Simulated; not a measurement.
Input and command of a calculation (plane waves; scalar-relativistic PAW potentials unless the input names others):

```yaml
crystal:
  lattice:
    - [0.0, 3.1284134729, 3.1284134729]
    - [3.1284134729, 0.0, 3.1284134729]
    - [3.1284134729, 3.1284134729, 0.0]
  atoms:
    - { symbol: Li, position: [0.25, 0.25, 0.25] }
    - { symbol: Li, position: [0.75, 0.75, 0.75] }
    - { symbol: Li, position: [0.5, 0.5, 0.5] }
    - { symbol: Au, position: [0.0, 0.0, 0.0] }
basis:
  ecutwfc: 500
kpoints:
  mp_grid: { grid: [1, 1, 1] }
hamiltonian:
  xc: r2scan
scf:
  occupations: { method: gaussian, width: 0.1 }
  max_iter: 60
output:
  forces: true
  eigenvalues: true
  stress: true
```

```bash
dft run input.yaml --threads 2 --pin off --max-ram 5120MiB --backend cpu --events-out ev --progress --plain --runs-dir out
```

Abridged log:
```
Basis set: ecut = 500 eV, 1471 PW (Γ), exchange–correlation on 144×144×144 points (64 copies of the dense FFT grid, shifted against one another)
Bands: 18, of which v1, the nominal top of the filled ones, is band 14 counted from 1 (13 counted from 0)
Symmetry: 48 space group operations
k-points: 1
SCF iter   1: F=—  HF=-13774.364239 eV  |F-HF|=—  |Δ(HF+E_count)|=         —  Δρ=1.98e-2  dr2=3.79e-1  dr2_τ=1.70e-2  ethr=1.77e-3  ⟨swp⟩=4.0  Hψ=73  notcnv=0
SCF iter   2: F=—  HF=-13774.541519 eV  |F-HF|=—  |Δ(HF+E_count)|=   1.77e-1  Δρ=1.00e-2  dr2=9.74e-2  dr2_τ=7.76e-3  ethr=1.35e-3  ⟨swp⟩=2.0  Hψ=31  notcnv=0
SCF iter   3: F=—  HF=-13774.555576 eV  |F-HF|=—  |Δ(HF+E_count)|=   1.41e-2  Δρ=7.37e-3  dr2=3.69e-2  dr2_τ=5.03e-3  ethr=3.48e-4  ⟨swp⟩=2.0  Hψ=29  notcnv=0
SCF iter   4: F=—  HF=-13774.555638 eV  |F-HF|=—  |Δ(HF+E_count)|=   6.14e-5  Δρ=1.23e-3  dr2=9.13e-4  dr2_τ=1.11e-4  ethr=1.32e-4  ⟨swp⟩=3.0  Hψ=43  notcnv=0
SCF iter   5: F=—  HF=-13774.556483 eV  |F-HF|=—  |Δ(HF+E_count)|=   8.46e-4  Δρ=3.18e-4  dr2=6.56e-5  dr2_τ=2.83e-6  ethr=3.26e-6  ⟨swp⟩=2.0  Hψ=27  notcnv=0
SCF iter   6: F=—  HF=-13774.556510 eV  |F-HF|=—  |Δ(HF+E_count)|=   2.66e-5  Δρ=4.78e-5  dr2=2.28e-6  dr2_τ=3.95e-8  ethr=2.34e-7  ⟨swp⟩=2.0  Hψ=27  notcnv=0
SCF iter   7: F=-13774.556512 eV  HF=-13774.556512 eV  |F-HF|=3.40e-8  |Δ(HF+E_count)|=   1.74e-6  Δρ=7.94e-6  dr2=5.78e-8  dr2_τ=2.67e-9  ethr=3.57e-10  ⟨swp⟩=3.0  Hψ=69  notcnv=0
SCF 1 converged in 7 iterations: F = -13774.556512 eV  dr2 = 5.78e-8
SCF converged after 7 iterations
Free energy (F): -13774.556512 eV
Harris-Foulkes:  -13774.556512 eV  (|F-HF|=3.40e-8)
Internal energy: -13774.402249 eV  (E = F + TS)
E sigma→0 (E₀):  -13774.479381 eV
Entropy (-TS):   -0.154262 eV (-38.566 meV/atom)
Fermi energy:    11.434229 eV
--- Forces (eV/Å), atoms counted from 1 ---
  atom   1  Li     0.00000000     0.00000000     0.00000000
  atom   2  Li     0.00000000     0.00000000     0.00000000
  atom   3  Li     0.00000000     0.00000000     0.00000000
  atom   4  Au     0.00000000     0.00000000     0.00000000
--- Stress (GPa, compression-positive) ---
        4.401582       0.000000       0.000000
        0.000000       4.401582       0.000000
        0.000000       0.000000       4.401582
  P = ⅓ Tr σ = 4.4016 GPa (44.016 kbar)
```

Task: What is wrong with this input?

Result: The fault is one k-point for a small cell (kpoints.mp_grid.grid: [10, 10, 10] → [1, 1, 1], the first being the value of the sound run). Setting it back cures it. The run converged all the same, with an energy at zero smearing 1.5 eV/atom above the reference's, pressure 4.40 GPa, largest force 0.000 eV/Å, no gap on the mesh, so convergence alone doesn't show that an input is right. A reference run on usual settings, whose relaxation ended at this geometry, converged, and the end of its own relaxation has pressure -0.01 GPa, largest force 0.000 eV/Å, no gap on the mesh.

It took 1.4 s on 2 threads of Intel(R) Xeon(R) Platinum 8259CL CPU @ 2.50GHz (Skylake/Cascade Lake) (shared host), peak memory 0.56 GiB.